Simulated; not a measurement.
**LDA, PBE, PBEsol and r²SCAN on Sc**

```
Sc
1.0
     3.30880    0.00000    0.00000
    -1.65440    2.86550    0.00000
     0.00000    0.00000    5.26800
Sc
2
Direct
  0.33333 0.66667 0.25000
  0.66667 0.33333 0.75000
```

Atoms are numbered in the order listed.

The cell is COD entry 9011704, as deposited and not checked against the literature; nothing was relaxed.

One fixed cell is solved with several functionals by all-electron LAPW, scalar-relativistically. A positive pressure means that the functional wants a larger cell.

Settings: a Γ-centred 13×13×7 k mesh, Fermi–Dirac smearing of 0.03 eV, basis error target 0.5 meV/atom, no spin polarisation.

```csv
setting,P (GPa),"lowest level at Γ above −25 eV, from the valence-band top or, without a gap, the Fermi level (eV)"
PBE,-0.68,-5.11
LDA,-5.29,-5.06
PBEsol,?,-5.12
r²SCAN,?,-5.47
```

Question: What belongs in the row "r²SCAN", column "P (GPa)"?

Answer: -0.07.

Question: Fill in "P (GPa)" for the row "PBEsol".

Answer: -2.82.

Run times: 4 timed runs behind this (inputs of 2 atoms) took 8.1 to 16 s of wall time each, on one thread (processor not recorded). The program was a development build.
